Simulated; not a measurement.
**Relaxation: NbN**

The input file (plane waves):

```yaml
crystal:
  lattice:
    - [1.460292, 2.529295, 0.0]
    - [-1.460292, 2.529295, 0.0]
    - [0.0, 0.0, 2.771575]
  atoms:
    - { symbol: Nb, position: [0.3333, 0.3334, 0.5] }
    - { symbol: "N", position: [0.0, 0.0, 0.0] }
  symmetry: { tolerance: 0.0003 }
kpoints:
  mp_grid: { grid: [12, 12, 11], shift: [0, 0, 0] }
magnetization:
  spin_polarized: false
scf:
  occupations: { method: fermi_dirac }
  lower_state_search: "off"
hamiltonian:
  pseudopotentials: { kind: paw }
  xc: pbe
basis:
  ecutwfc: 420
  fft_grid_basis: typed
relax:
  max_steps: 40
  cell: { p_target: 0.0 }
  f_tol: 0.03
output:
  forces: true
  stress: true
  eigenvalues: true
  bader: true
  populations: true
  elf: true
  write_potential: true
  volumetric_format: npy
  dos:
    e_range: [-12, 8]
    de: 0.05
    projected: { site_lists: { "N": ["N"], Nb: [Nb] } }
checkpoint:
  read: saved_state
```

Launch command:

```bash
dft run input.yaml --threads 2 --pin off --max-ram 3584MiB --backend cpu --events-out ev --progress --plain --runs-dir out
```

Origin of the cell: a database entry, scaled a little.

The smearing width isn't typed, so it takes its default of 0.1 eV.

The saved state is a converged single point of the same cell.

Steps («new basis» is an SCF on plane waves selected anew at the same cell):

```json
{"step": "1", "ΔF (meV/atom)": "0.0", "max force component (eV/Å)": "0.000", "P (GPa)": "25.21", "volume (Å³)": "20.47", "SCF iterations": "6", "step was": "accepted"}
{"step": "2", "ΔF (meV/atom)": "-57.9", "max force component (eV/Å)": "0.000", "P (GPa)": "-1.85", "volume (Å³)": "21.97", "SCF iterations": "6", "step was": "accepted"}
{"step": "3", "ΔF (meV/atom)": "-59.6", "max force component (eV/Å)": "0.000", "P (GPa)": "-1.55", "volume (Å³)": "21.99", "SCF iterations": "6", "step was": "accepted"}
{"step": "4", "ΔF (meV/atom)": "-60.4", "max force component (eV/Å)": "0.000", "P (GPa)": "-0.10", "volume (Å³)": "21.88", "SCF iterations": "6", "step was": "accepted"}
{"step": "5", "ΔF (meV/atom)": "-60.4", "max force component (eV/Å)": "0.000", "P (GPa)": "0.00", "volume (Å³)": "21.87", "SCF iterations": "6", "step was": "accepted"}
{"step": "6", "ΔF (meV/atom)": "-62.9", "max force component (eV/Å)": "0.000", "P (GPa)": "0.32", "volume (Å³)": "21.87", "SCF iterations": "6", "step was": "new basis"}
{"step": "7", "ΔF (meV/atom)": "-62.9", "max force component (eV/Å)": "0.000", "P (GPa)": "0.00", "volume (Å³)": "21.89", "SCF iterations": "6", "step was": "accepted"}
{"step": "8", "ΔF (meV/atom)": "-62.9", "max force component (eV/Å)": "0.000", "P (GPa)": "0.01", "volume (Å³)": "21.89", "SCF iterations": "7", "step was": "new basis"}
```

Before:

Space group P-6m2 (No. 187); the run's cell has a = 2.921 Å, b = 2.921 Å, c = 2.772 Å, α = 90.00°, β = 90.00°, γ = 60.00°. Shortest distances: N–Nb 2.18 Å, Nb–Nb 2.77 Å, N–N 2.77 Å.

After:

Space group P-6m2 (No. 187); the run's cell has a = 2.962 Å, b = 2.962 Å, c = 2.882 Å, α = 90.00°, β = 90.00°, γ = 60.00°. Shortest distances: N–Nb 2.24 Å, Nb–Nb 2.88 Å, N–N 2.88 Å.

```xyz
2
Lattice="1.4808 2.5648 0.0000 -1.4808 2.5648 0.0000 0.0000 0.0000 2.8819" Properties=species:S:1:pos:R:3 pbc="T T T"
Nb    0.0000    1.7098    1.4409
N     0.0000    0.0000    0.0000
```

```
Free energy lowered by  : 62.9 meV/atom
Volume change           : 6.92 %
Final pressure          : 0.01 GPa
Relaxation steps listed : 8
Gap on the mesh         : none (metal)
```

Caveats: no moments, though an odd count or open d shells may carry them; the relaxation held the start's symmetry, so the end may be a saddle point.

The run took 17 s on 2 threads of Arm Neoverse V2, on a shared host, peak memory 0.34 GiB, from a saved density.
